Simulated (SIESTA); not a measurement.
Wanted: the native input for a SIESTA 5.4.2 run.

| Quantity | Value |
| --- | --- |
| Task | single point |
| Functional | PBE |
| Potentials or basis | PseudoDojo 0.4 standard (PBE files) |
| Basis | DZP (energy shift 0.003 Ry; two zetas on semicore shells) |
| Grid cutoff | 800 Ry |
| Energy shift | 0.003 Ry |
| k mesh | 9 × 9 × 9 |
| Occupations | fermi-dirac, width 0.05 eV |
| Spin | no spin polarisation |

The system is AlRh.

```
Rh Al
1.0
     2.97732    0.00000    0.00000
     0.00000    2.97732    0.00000
     0.00000    0.00000    2.97732
Rh Al
1 1
Direct
  0.52445 0.52278 0.51101
  0.99278 0.00639 0.00155
```

The cell comes from a database or a generator and needn't be the stable form of this composition.

The cell isn't the ideal one: atoms moved at random, drawn with an rms of 0.05 Å.

One way to write it, as run:

AlRh.fdf

```
SystemName                      AlRh
SystemLabel                     AlRh
NumberOfSpecies                 2
NumberOfAtoms                   2
%block ChemicalSpeciesLabel
  1  45 Rh
  2  13 Al
%endblock ChemicalSpeciesLabel

LatticeConstant                 1.0 Ang
%block LatticeVectors
     2.9773224700     0.0000000000     0.0000000000
     0.0000000000     2.9773224700     0.0000000000
     0.0000000000     0.0000000000     2.9773224700
%endblock LatticeVectors
AtomicCoordinatesFormat         Fractional
%block AtomicCoordinatesAndAtomicSpecies
     0.5244490000     0.5227810000     0.5110150000  1  Rh
    -0.0072240000     0.0063910000     0.0015550000  2  Al
%endblock AtomicCoordinatesAndAtomicSpecies

%block kgrid.MonkhorstPack
    9   0   0  0.0
    0   9   0  0.0
    0   0   9  0.0
%endblock kgrid.MonkhorstPack
XC.Functional                   GGA
XC.Authors                      PBE
PAO.BasisSize                   DZP
PAO.EnergyShift                 0.003 Ry
Mesh.Cutoff                     800 Ry
OccupationFunction              FD
ElectronicTemperature           0.05 eV
MaxSCFIterations                120
SCF.MustConverge                false
SCF.Mixer.Method                Pulay
SCF.Mixer.Weight                0.25
SCF.Mixer.History               8
SCF.DM.Tolerance                5.0e-05
SCF.H.Tolerance                 1.0e-03 eV
WriteForces                     true
Charge.Mulliken                 end
%block PAO.Basis
  Rh 5
  n=4 0 2
    2.902 0.000
  n=5 0 2
    8.446 0.000
  n=4 1 2
    3.313 0.000
  n=5 1 1
    8.446
  n=4 2 2
    5.624 0.000
%endblock PAO.Basis
```

Potentials or basis: PseudoDojo 0.4 standard (PBE files), DZP (energy shift 0.003 Ry; two zetas on semicore shells).

Launch:

```bash
$ siesta < AlRh.fdf > AlRh.out 2>&1
```

Results of the run:

| Property | Result |
| --- | --- |
| Pressure | 7.0 GPa |
| Largest force | 0.831 eV/Å |
| Band gap on the k mesh | none (metal or under the smearing width) |

Caveat: the basis of atomic orbitals isn't converged, which shifts pressures, moduli and gaps.

Wall time 2.4 min on 1 thread of Arm Neoverse V1 (shared host), peak memory 0.42 GiB.
